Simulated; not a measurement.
**ZnPd: energies, forces and stress near the listed structure**

A set of self-consistent runs on ZnPd under further strains and shifts, distortions that keep the symmetry, other functionals, to map its energy surface near the listed cell.

Program: an electronic-structure code. Level of theory: DFT PBEsol, scalar-relativistic, plane waves, PAW. These are calculated values, not measurements.

2 further runs of the same task are left out: 1 that didn't finish, 1 set aside as unsound or not needed.

**1. The system as given**

The structure is tetragonal, space group P4/mmm (No. 123). Conventional cell: a = 2.899 Å, b = 2.899 Å, c = 3.346 Å, α = 90.00°, β = 90.00°, γ = 90.00°. Around Zn (site symmetry 4/mmm) lie 8 Pd at 2.65 Å and 4 Zn at 2.90 Å. Pd (site symmetry 4/mmm) is surrounded by 8 Zn at 2.65 Å and 4 Pd at 2.90 Å.

As a file:

```cif
data_structure
_symmetry_space_group_name_H-M 'P 1'
_symmetry_Int_Tables_number 1
_cell_length_a 2.8991
_cell_length_b 2.8991
_cell_length_c 3.3460
_cell_angle_alpha 90.000
_cell_angle_beta 90.000
_cell_angle_gamma 90.000
_cell_volume 28.12
loop_
_atom_site_label
_atom_site_type_symbol
_atom_site_fract_x
_atom_site_fract_y
_atom_site_fract_z
_atom_site_occupancy
Zn1 Zn 0.50000 0.50000 0.50000 1
Pd1 Pd 0.00000 0.00000 0.00000 1
```

The structure comes from the Crystallography Open Database.

**2. A distortion that keeps the symmetry**

The change: strain xx, yy, zz, yz, xz, xy = +5.4, +5.4, -3.6, +0.0, +0.0, +0.0 %.

Contents of input.yaml:

```yaml
crystal:
  lattice:
    - [3.056589977, 0.0, 0.0]
    - [0.0, 3.056589977, 0.0]
    - [0.0, 0.0, 3.22658126]
  atoms:
    - { symbol: Zn, position: [0.5, 0.5, 0.5] }
    - { symbol: Pd, position: [0.0, 0.0, 0.0] }
basis:
  ecutwfc: 420
kpoints:
  mp_grid: { grid: [14, 14, 12] }
hamiltonian:
  xc: pbesol
scf:
  occupations: { method: gaussian, width: 0.1 }
output:
  forces: true
  stress: true
  eigenvalues: true
  populations: true
```

The run is started by

```
> dft run input.yaml --threads 1 --pin off --max-ram 1331MiB --backend cpu --events-out ev --progress --plain --runs-dir out
```

What it wrote (excerpt; [...] marks lines left out):

```text
Warning: RAYON_NUM_THREADS=1 ignored (pool sized by the plan → 1); use --threads N
[...]
Pseudopotentials: kind: paw
Pseudopotential: Zn, paw, valence charge 12, recommended cutoff 420 eV (normal), Zn.paw
Pseudopotential: Pd, paw, valence charge 18, recommended cutoff 420 eV (normal), Pd.paw
Functional definition: PBEsol
[...]
Crystal: 2 atoms, lattice volume = 30.145 Å³
Basis set: ecut = 420 eV, 603 PW (Γ), exchange–correlation on 48×48×48 points (8 copies of the dense FFT grid, shifted against one another)
Bands: 19, of which v1, the nominal top of the filled ones, is band 15 counted from 1 (14 counted from 0)
Symmetry: 16 space group operations
Space group: P4/mmm (ITA 123), of the structure as read, at distance tolerance 3.1e-5 Å
k-points: 252 of 2352
[...]
SCF iter   1: F=—  HF=-10188.589067 eV  |F-HF|=—  |Δ(HF+E_count)|=         —  Δρ=1.24e-2  dr2=5.05e-2  ethr=1.77e-3  ⟨swp⟩=5.2  Hψ=22799  notcnv=0
[...]
SCF iter   6: F=-10188.578420 eV  HF=-10188.578420 eV  |F-HF|=1.12e-8  |Δ(HF+E_count)|=   3.68e-7  Δρ=7.79e-6  dr2=1.43e-8  ethr=3.33e-10  ⟨swp⟩=5.7  Hψ=21504  notcnv=0
[...]
SCF converged after 6 iterations
Free energy (F): -10188.578420 eV
[...]
E sigma→0 (E₀):  -10188.576185 eV
Entropy (-TS):   -0.004470 eV (-2.235 meV/atom)
Fermi energy:    15.112610 eV
[...]
--- Forces (eV/Å), atoms counted from 1 ---
  atom   1  Zn     0.00000000     0.00000000     0.00000000
  atom   2  Pd    -0.00000000    -0.00000000     0.00000000
[...]
--- Stress (GPa, compression-positive) ---
      -12.832153       0.000000       0.000000
        0.000000     -12.832153       0.000000
        0.000000       0.000000     -11.556479
  P = ⅓ Tr σ = -12.4069 GPa (-124.069 kbar)
--- Band table (eV; the first three rows and the last of 252) ---
  k-point 0: bands = ["-69.3148", "-35.0472", "-35.0422", "-35.0422", "6.1306", "7.7067", "7.7202", "8.2822", "8.2822", "8.3417", "11.4325", "11.5962", "13.2659", "13.2659", "13.3761", "20.3114", "21.9156", "21.9156", "26.4418"]
[...]
--- Löwdin populations: 2 sites ---
  site symbol       q [e]
     0     Zn     11.4741
     1     Pd     17.6330
  spilling = 0.029761 (of n_electrons = 30.000000)
```

Run time: 19 s. Hardware: 1 thread of an x86-64 CPU, shared host; peak memory 0.42 GiB.

By site:

```csv
atom,Löwdin electrons
Zn1,11.47
Pd2,17.63
```

The Löwdin counts miss 0.89 of the 30 electrons, which the atomic orbitals do not span, so they are no charges.

**3. Changing settings: xc r2scan, ecutwfc left out**

Edit input.yaml of step 2 so:

```diff
@@ -8,4 +8,2 @@
     - { symbol: Pd, position: [0.0, 0.0, 0.0] }
-basis:
-  ecutwfc: 420
 kpoints:
@@ -13,3 +11,3 @@
 hamiltonian:
-  xc: pbesol
+  xc: r2scan
 scf:
@@ -18,4 +16,3 @@
   forces: true
+  eigenvalues: true
   stress: true
-  eigenvalues: true
-  populations: true
```

The run is started by

```
> dft run input.yaml --threads 1 --pin off --max-ram 1331MiB --backend cpu --events-out ev --progress --plain --runs-dir out
```

What it wrote (excerpt; [...] marks lines left out):

```text
Warning: RAYON_NUM_THREADS=1 ignored (pool sized by the plan → 1); use --threads N
[...]
Pseudopotentials: kind: paw
Pseudopotential: Zn, paw, valence charge 12, recommended cutoff 500 eV (meta_gga), Zn.paw
Pseudopotential: Pd, paw, valence charge 18, recommended cutoff 500 eV (meta_gga), Pd.paw
Functional definition: r2SCAN
[...]
Crystal: 2 atoms, lattice volume = 30.145 Å³
Basis set: ecut = 500 eV, 755 PW (Γ), exchange–correlation on 96×96×96 points (64 copies of the dense FFT grid, shifted against one another)
Bands: 19, of which v1, the nominal top of the filled ones, is band 15 counted from 1 (14 counted from 0)
Symmetry: 16 space group operations
Space group: P4/mmm (ITA 123), of the structure as read, at distance tolerance 3.1e-5 Å
k-points: 252 of 2352
[...]
SCF iter   1: F=—  HF=-10312.512934 eV  |F-HF|=—  |Δ(HF+E_count)|=         —  Δρ=1.86e-2  dr2=5.48e-2  dr2_τ=6.81e-3  ethr=1.77e-3  ⟨swp⟩=5.1  Hψ=21527  notcnv=0
[...]
SCF iter   8: F=-10312.514946 eV  HF=-10312.514946 eV  |F-HF|=1.43e-9  |Δ(HF+E_count)|=   1.63e-7  Δρ=4.70e-6  dr2=2.88e-9  dr2_τ=2.24e-10  ethr=3.04e-10  ⟨swp⟩=4.9  Hψ=20131  notcnv=0
[...]
SCF converged after 8 iterations
Free energy (F): -10312.514946 eV
[...]
E sigma→0 (E₀):  -10312.512941 eV
Entropy (-TS):   -0.004010 eV (-2.005 meV/atom)
Fermi energy:    15.170002 eV
[...]
--- Forces (eV/Å), atoms counted from 1 ---
  atom   1  Zn     0.00000000     0.00000000     0.00000000
  atom   2  Pd     0.00000000     0.00000000     0.00000000
[...]
--- Stress (GPa, compression-positive) ---
      -10.657800       0.000000       0.000000
        0.000000     -10.657800       0.000000
        0.000000       0.000000      -9.611496
  P = ⅓ Tr σ = -10.3090 GPa (-103.090 kbar)
--- Band table (eV; the first three rows and the last of 252) ---
  k-point 0: bands = ["-71.7594", "-36.6429", "-36.6342", "-36.6342", "5.9318", "7.3660", "7.3822", "7.9564", "7.9564", "8.0138", "11.2893", "11.4390", "13.1539", "13.1539", "13.2631", "20.7319", "22.4323", "22.4323", "27.0535"]
[...]
```

Wall time 38 s (1 thread of an x86-64 CPU, shared host); peak memory 0.51 GiB.

| run | ending | energy change | pressure (GPa) | gap (eV) | force (eV/Å) | cycles | time |
| --- | --- | --- | --- | --- | --- | --- | --- |
| step 2 | converged | - | -12.4 | 0.00 | 0.00 | 6 | 19 s |
| variant | converged | not comparable | -10.3 | 0.00 | 0.00 | 8 | 38 s |

A change of functional puts the total energy on another scale; the pressure goes from -12.4 to -10.3 GPa. The cutoff changed too. Cost: 8 SCF cycles against 6, 38 s against 19 s.

**4. A distortion that keeps the symmetry**

The change: strain xx, yy, zz, yz, xz, xy = +1.5, +1.5, -7.5, +0.0, +0.0, +0.0 %.

Edit input.yaml of step 2 so:

```diff
@@ -2,5 +2,5 @@
   lattice:
-    - [3.056589977, 0.0, 0.0]
-    - [0.0, 3.056589977, 0.0]
-    - [0.0, 0.0, 3.22658126]
+    - [2.9432626803, 0.0, 0.0]
+    - [0.0, 2.9432626803, 0.0]
+    - [0.0, 0.0, 3.09578612]
   atoms:
```

The run is started by

```
> dft run input.yaml --threads 1 --pin off --max-ram 1331MiB --backend cpu --events-out ev --progress --plain --runs-dir out
```

What it wrote (excerpt; [...] marks lines left out):

```text
Warning: RAYON_NUM_THREADS=1 ignored (pool sized by the plan → 1); use --threads N
[...]
Pseudopotentials: kind: paw
Pseudopotential: Zn, paw, valence charge 12, recommended cutoff 420 eV (normal), Zn.paw
Pseudopotential: Pd, paw, valence charge 18, recommended cutoff 420 eV (normal), Pd.paw
Functional definition: PBEsol
[...]
Crystal: 2 atoms, lattice volume = 26.818 Å³
Basis set: ecut = 420 eV, 511 PW (Γ), exchange–correlation on 40×40×48 points (8 copies of the dense FFT grid, shifted against one another)
Bands: 19, of which v1, the nominal top of the filled ones, is band 15 counted from 1 (14 counted from 0)
Symmetry: 16 space group operations
Space group: P4/mmm (ITA 123), of the structure as read, at distance tolerance 3.0e-5 Å
k-points: 252 of 2352
[...]
SCF iter   1: F=—  HF=-10188.697939 eV  |F-HF|=—  |Δ(HF+E_count)|=         —  Δρ=1.24e-2  dr2=4.20e-2  ethr=1.77e-3  ⟨swp⟩=5.2  Hψ=23114  notcnv=0
[...]
SCF converged after 6 iterations
Free energy (F): -10188.688250 eV
[...]
E sigma→0 (E₀):  -10188.685901 eV
Entropy (-TS):   -0.004698 eV (-2.349 meV/atom)
Fermi energy:    17.667120 eV
[...]
--- Forces (eV/Å), atoms counted from 1 ---
  atom   1  Zn     0.00000000    -0.00000000    -0.00000000
  atom   2  Pd    -0.00000000     0.00000000     0.00000000
[...]
--- Stress (GPa, compression-positive) ---
        3.205946      -0.000000      -0.000000
       -0.000000       3.205946      -0.000000
       -0.000000      -0.000000       4.943000
  P = ⅓ Tr σ = 3.7850 GPa (37.850 kbar)
--- Band table (eV; the first three rows and the last of 252) ---
  k-point 0: bands = ["-67.1345", "-32.8646", "-32.8544", "-32.8544", "7.7224", "9.7406", "9.7406", "10.5442", "10.5442", "10.6245", "13.4796", "13.6800", "15.6156", "15.6156", "15.7268", "23.1582", "24.7829", "24.7829", "30.2933"]
[...]
--- Löwdin populations: 2 sites ---
  site symbol       q [e]
     0     Zn     11.4674
     1     Pd     17.6395
  spilling = 0.029768 (of n_electrons = 30.000000)
```

Run time: 17 s. Hardware: 1 thread of an x86-64 CPU, shared host; peak memory 0.4 GiB.

Site by site:

| atom | Löwdin electrons |
| --- | --- |
| Zn1 | 11.47 |
| Pd2 | 17.64 |

The Löwdin counts miss 0.89 of the 30 electrons, which the atomic orbitals do not span, so they are no charges.

**5. A further run, with the input changed**

Edit input.yaml of step 4 so:

```diff
@@ -9,3 +9,3 @@
 basis:
-  ecutwfc: 420
+  ecutwfc: "120 eV"
 kpoints:
@@ -16,6 +16,6 @@
   occupations: { method: gaussian, width: 0.1 }
+  max_iter: 50
 output:
   forces: true
+  eigenvalues: true
   stress: true
-  eigenvalues: true
-  populations: true
```

The run is started by

```
> dft run input.yaml --threads 1 --pin off --max-ram 1331MiB --backend cpu --events-out ev --progress --plain --runs-dir out
```

What it wrote (excerpt; [...] marks lines left out):

```text
Warning: basis.ecutwfc = 120 eV is below the records' recommended 420 eV, and the density's cutoff is lower with it unless basis.ecutrho_ratio is high enough to keep the records' density cutoff: compare with a run at a higher cutoff
Warning: RAYON_NUM_THREADS=1 ignored (pool sized by the plan → 1); use --threads N
[...]
Pseudopotentials: kind: paw
Pseudopotential: Zn, paw, valence charge 12, recommended cutoff 420 eV (normal), Zn.paw
Pseudopotential: Pd, paw, valence charge 18, recommended cutoff 420 eV (normal), Pd.paw
Functional definition: PBEsol
[...]
Crystal: 2 atoms, lattice volume = 26.818 Å³
Basis set: ecut = 120 eV, 81 PW (Γ), exchange–correlation on 24×24×24 points (8 copies of the dense FFT grid, shifted against one another)
Bands: 19, of which v1, the nominal top of the filled ones, is band 15 counted from 1 (14 counted from 0)
Symmetry: 16 space group operations
Space group: P4/mmm (ITA 123), of the structure as read, at distance tolerance 3.0e-5 Å
k-points: 252 of 2352
[...]
SCF iter   1: F=—  HF=-10046.273319 eV  |F-HF|=—  |Δ(HF+E_count)|=         —  Δρ=8.74e-1  dr2=1.49e2  ethr=1.77e-3  ⟨swp⟩=3.1  Hψ=17078  notcnv=0
[...]
SCF iter  10: F=-9957.351447 eV  HF=-9957.351447 eV  |F-HF|=1.86e-8  |Δ(HF+E_count)|=   5.77e-7  Δρ=1.64e-5  dr2=4.64e-8  ethr=3.33e-10  ⟨swp⟩=4.9  Hψ=19287  notcnv=0
[...]
SCF converged after 10 iterations
Free energy (F): -9957.351447 eV
[...]
E sigma→0 (E₀):  -9957.350194 eV
Entropy (-TS):   -0.002504 eV (-1.252 meV/atom)
Fermi energy:    19.240025 eV
[...]
--- Forces (eV/Å), atoms counted from 1 ---
  atom   1  Zn     0.00000000    -0.00000000    -0.00000000
  atom   2  Pd    -0.00000000     0.00000000     0.00000000
[...]
--- Stress (GPa, compression-positive) ---
      -12.730491      -0.000000      -0.000000
       -0.000000     -12.730491      -0.000000
       -0.000000      -0.000000     -17.514379
  P = ⅓ Tr σ = -14.3251 GPa (-143.251 kbar)
--- Band table (eV; the first three rows and the last of 252) ---
  k-point 0: bands = ["-93.2673", "-48.0307", "-48.0307", "-46.6501", "-0.9172", "-0.7126", "0.0602", "0.0602", "0.4441", "8.3807", "11.2713", "12.6197", "14.3884", "15.3976", "15.3976", "24.1214", "25.5557", "25.5557", "30.1213"]
[...]
```

Run time: 7.5 s. Hardware: 1 thread of an x86-64 CPU, shared host; peak memory 0.32 GiB.

**6. A look at that input**

The run converged and reported no error, with warnings (cutoff below recommended). It gives a pressure of -14 GPa, far from the sound run.

In the input, basis.ecutwfc is 120 eV. With so few plane waves the basis is incomplete by a wide margin. The potentials' recommended cutoff is 420 eV.

The way back: set basis.ecutwfc to 420.

| run | ending | energy change | pressure (GPa) | gap (eV) | force (eV/Å) | cycles | time |
| --- | --- | --- | --- | --- | --- | --- | --- |
| step 4 | converged | 0 | 3.8 | 0.00 | 0.00 | 6 | 17 s |
| altered | converged | +115.67 eV/atom | -14.3 | 0.00 | 0.00 | 10 | 7.5 s |

Changing the cutoff moves the energy by +115.67 eV/atom, and the pressure goes from 3.8 to -14.3 GPa. The lower cutoff gives the higher energy: the smaller basis describes the state less well. The log warns that the cutoff is under what these potentials recommend, so the shift is basis error. Cost: 10 SCF cycles against 6, 7.5 s against 17 s.

**7. Another functional, on a distorted cell: r2SCAN**

The change: strain xx, yy, zz, yz, xz, xy = +2.9, +2.9, -3.1, +0.0, +0.0, +0.0 %.

Contents of input.yaml:

```yaml
crystal:
  lattice:
    - [2.9838216181, 0.0, 0.0]
    - [0.0, 2.9838216181, 0.0]
    - [0.0, 0.0, 3.24297666]
  atoms:
    - { symbol: Zn, position: [0.5, 0.5, 0.5] }
    - { symbol: Pd, position: [0.0, 0.0, 0.0] }
basis:
  ecutwfc: 500
kpoints:
  mp_grid: { grid: [14, 14, 12] }
hamiltonian:
  xc: r2scan
scf:
  occupations: { method: gaussian, width: 0.1 }
output:
  forces: true
  stress: true
  eigenvalues: true
```

The run is started by

```
> dft run input.yaml --threads 1 --pin off --max-ram 1331MiB --backend cpu --events-out ev --progress --plain --runs-dir out
```

What it wrote (excerpt; [...] marks lines left out):

```text
Warning: RAYON_NUM_THREADS=1 ignored (pool sized by the plan → 1); use --threads N
[...]
Pseudopotentials: kind: paw
Pseudopotential: Zn, paw, valence charge 12, recommended cutoff 500 eV (meta_gga), Zn.paw
Pseudopotential: Pd, paw, valence charge 18, recommended cutoff 500 eV (meta_gga), Pd.paw
Functional definition: r2SCAN
[...]
Crystal: 2 atoms, lattice volume = 28.873 Å³
Basis set: ecut = 500 eV, 739 PW (Γ), exchange–correlation on 96×96×96 points (64 copies of the dense FFT grid, shifted against one another)
Bands: 19, of which v1, the nominal top of the filled ones, is band 15 counted from 1 (14 counted from 0)
Symmetry: 16 space group operations
Space group: P4/mmm (ITA 123), of the structure as read, at distance tolerance 3.1e-5 Å
k-points: 252 of 2352
[...]
SCF iter   1: F=—  HF=-10312.580097 eV  |F-HF|=—  |Δ(HF+E_count)|=         —  Δρ=1.89e-2  dr2=4.98e-2  dr2_τ=7.23e-3  ethr=1.77e-3  ⟨swp⟩=5.1  Hψ=21641  notcnv=0
[...]
SCF iter   8: F=-10312.582048 eV  HF=-10312.582048 eV  |F-HF|=1.65e-9  |Δ(HF+E_count)|=   1.66e-7  Δρ=4.69e-6  dr2=2.84e-9  dr2_τ=3.31e-10  ethr=2.77e-10  ⟨swp⟩=5.0  Hψ=20403  notcnv=0
[...]
SCF converged after 8 iterations
Free energy (F): -10312.582048 eV
[...]
E sigma→0 (E₀):  -10312.579455 eV
Entropy (-TS):   -0.005185 eV (-2.593 meV/atom)
Fermi energy:    16.083800 eV
[...]
--- Forces (eV/Å), atoms counted from 1 ---
  atom   1  Zn     0.00000000    -0.00000000    -0.00000000
  atom   2  Pd    -0.00000000     0.00000000     0.00000000
[...]
--- Stress (GPa, compression-positive) ---
       -5.835051      -0.000000      -0.000000
       -0.000000      -5.835051      -0.000000
       -0.000000      -0.000000      -4.370144
  P = ⅓ Tr σ = -5.3467 GPa (-53.467 kbar)
--- Band table (eV; the first three rows and the last of 252) ---
  k-point 0: bands = ["-71.0153", "-35.9018", "-35.8791", "-35.8791", "6.4770", "8.0980", "8.1131", "8.7635", "8.7635", "8.8606", "11.9303", "12.1682", "13.9573", "13.9573", "14.1298", "21.1459", "23.8095", "23.8095", "27.8218"]
[...]
```

It took 36 s on 1 thread of an x86-64 CPU, shared host; peak memory 0.51 GiB.

**8. A distortion that keeps the symmetry**

Against the listed cell: strain xx, yy, zz, yz, xz, xy = +1.4, +1.4, +2.9, +0.0, +0.0, +0.0 %.

Contents of input.yaml:

```yaml
crystal:
  lattice:
    - [2.939638758, 0.0, 0.0]
    - [0.0, 2.939638758, 0.0]
    - [0.0, 0.0, 3.44293362]
  atoms:
    - { symbol: Zn, position: [0.5, 0.5, 0.5] }
    - { symbol: Pd, position: [0.0, 0.0, 0.0] }
basis:
  ecutwfc: 420
kpoints:
  mp_grid: { grid: [14, 14, 12] }
hamiltonian:
  xc: pbesol
scf:
  occupations: { method: gaussian, width: 0.1 }
output:
  forces: true
  stress: true
  eigenvalues: true
```

The run is started by

```
> dft run input.yaml --threads 1 --pin off --max-ram 1331MiB --backend cpu --events-out ev --progress --plain --runs-dir out
```

What it wrote (excerpt; [...] marks lines left out):

```text
Warning: RAYON_NUM_THREADS=1 ignored (pool sized by the plan → 1); use --threads N
[...]
Pseudopotentials: kind: paw
Pseudopotential: Zn, paw, valence charge 12, recommended cutoff 420 eV (normal), Zn.paw
Pseudopotential: Pd, paw, valence charge 18, recommended cutoff 420 eV (normal), Pd.paw
Functional definition: PBEsol
[...]
Crystal: 2 atoms, lattice volume = 29.752 Å³
Basis set: ecut = 420 eV, 575 PW (Γ), exchange–correlation on 40×40×48 points (8 copies of the dense FFT grid, shifted against one another)
Bands: 19, of which v1, the nominal top of the filled ones, is band 15 counted from 1 (14 counted from 0)
Symmetry: 16 space group operations
Space group: P4/mmm (ITA 123), of the structure as read, at distance tolerance 3.1e-5 Å
k-points: 252 of 2352
[...]
SCF iter   1: F=—  HF=-10188.641280 eV  |F-HF|=—  |Δ(HF+E_count)|=         —  Δρ=1.27e-2  dr2=5.30e-2  ethr=1.77e-3  ⟨swp⟩=5.3  Hψ=22561  notcnv=0
[...]
SCF iter   6: F=-10188.629925 eV  HF=-10188.629925 eV  |F-HF|=2.55e-9  |Δ(HF+E_count)|=   4.58e-7  Δρ=1.60e-5  dr2=3.32e-8  ethr=3.33e-10  ⟨swp⟩=5.7  Hψ=21689  notcnv=0
[...]
SCF converged after 6 iterations
Free energy (F): -10188.629925 eV
[...]
E sigma→0 (E₀):  -10188.628578 eV
Entropy (-TS):   -0.002692 eV (-1.346 meV/atom)
Fermi energy:    15.348984 eV
[...]
--- Forces (eV/Å), atoms counted from 1 ---
  atom   1  Zn     0.00000000     0.00000000     0.00000000
  atom   2  Pd    -0.00000000     0.00000000     0.00000000
[...]
--- Stress (GPa, compression-positive) ---
      -11.414725       0.000000       0.000000
        0.000000     -11.414725       0.000000
        0.000000       0.000000     -10.617452
  P = ⅓ Tr σ = -11.1490 GPa (-111.490 kbar)
--- Band table (eV; the first three rows and the last of 252) ---
  k-point 0: bands = ["-69.0939", "-34.8527", "-34.7910", "-34.7910", "6.2835", "7.8976", "7.9252", "8.5040", "8.5040", "8.6538", "11.4385", "11.8012", "13.5026", "13.5026", "13.8278", "18.7953", "23.3505", "23.3505", "24.9437"]
[...]
```

Run time: 14 s. Hardware: 1 thread of an x86-64 CPU, shared host; peak memory 0.42 GiB.

**9. Summary of results**

```
step                                             case  energy (meV/atom)  pressure (GPa)  largest force (eV/Å)  gap on the mesh (eV)
   2             a distortion that keeps the symmetry               +0.0           -12.4                  0.00                  0.00
   4             a distortion that keeps the symmetry              -54.9             3.8                  0.00                  0.00
   7  another functional, on a distorted cell: r2SCAN                n/a            -5.3                  0.00                  0.00
   8             a distortion that keeps the symmetry              -26.2           -11.1                  0.00                  0.00
```

Energies are counted from step 2, with the smearing taken to zero. Other atoms or functionals have another zero of energy (n/a). A gap of 0.00 means none on the mesh at this level.

**Reading.** The distorted cells of the listed formula and level show no gap on the mesh.
